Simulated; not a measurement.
Set up this calculation, as the native input.

```yaml
Task: band structure
Functional: r2SCAN
Potentials_or_basis: all-electron LAPW, scalar-relativistic
Cutoff: 212 eV (chosen from the basis error)
Basis_error_allowed: 0.002 eV/atom
k_mesh: 8 × 8 × 8
Occupations: fermi-dirac, width 0.05 eV
Spin: no spin polarisation
```

TiSi2:

```
Ti Si
1.0
     1.76511   -6.75928    0.00000
     1.76511    6.75928    0.00000
     0.00000    0.00000    3.56517
Ti Si
2 4
Cartesian
  1.7651 5.3653 0.8913
  1.7651 -5.3653 2.6739
  1.7651 -3.3839 0.8913
  1.7651 3.3839 2.6739
  1.7651 0.7875 0.8913
  1.7651 -0.7875 2.6739
```

The cell comes from a database or a generator and needn't be the stable form of this composition.

These files were run (other wordings do the same):

input.yaml

```yaml
crystal:
  lattice:
    - [1.765105025, -6.759281535, 0.0]
    - [1.765105025, 6.759281535, 0.0]
    - [0.0, 0.0, 3.56517397]
  atoms:
    - { symbol: Ti, position: [0.10311808, 0.89688192, 0.25] }
    - { symbol: Ti, position: [0.89688192, 0.10311808, 0.75] }
    - { symbol: Si, position: [0.75031482, 0.24968518, 0.25] }
    - { symbol: Si, position: [0.24968518, 0.75031482, 0.75] }
    - { symbol: Si, position: [0.44174855, 0.55825145, 0.25] }
    - { symbol: Si, position: [0.55825145, 0.44174855, 0.75] }
kpoints:
  mp_grid: { grid: [8, 8, 8] }
  band_path:
    path:
      - [0.0, 0.0, 0.0]
      - [0.2670482592, 0.2670482592, 0.0]
      - [0.0, 0.5, 0.0]
      - [0.0, 0.5, 0.5]
      - [0.2670482592, 0.2670482592, 0.5]
      - [0.0, 0.0, 0.5]
      - [0.0, 0.0, 0.0]
      - [-0.5, 0.5, 0.0]
    npoints: 8
scf:
  occupations: { method: fermi_dirac, width: 0.05 }
hamiltonian:
  xc: r2scan
  pseudopotentials: { kind: all_electron, lapw: { basis_error: 0.002 } }
output:
  forces: true
  stress: true
  eigenvalues: true
```

Potentials or basis: all-electron LAPW, scalar-relativistic.

Command:

```console
$ dft run input.yaml --threads 4 --pin off --max-ram 12288MiB --backend cpu --events-out ev --progress --plain --runs-dir out
```

It gave:

The pressure is -0.2 GPa and the largest force is 0.020 eV/Å. The band gap along the path is none (metal or under the smearing width).

Run time: 32 s on 4 threads of Arm Neoverse V1, on a shared host, peak memory 0.93 GiB.
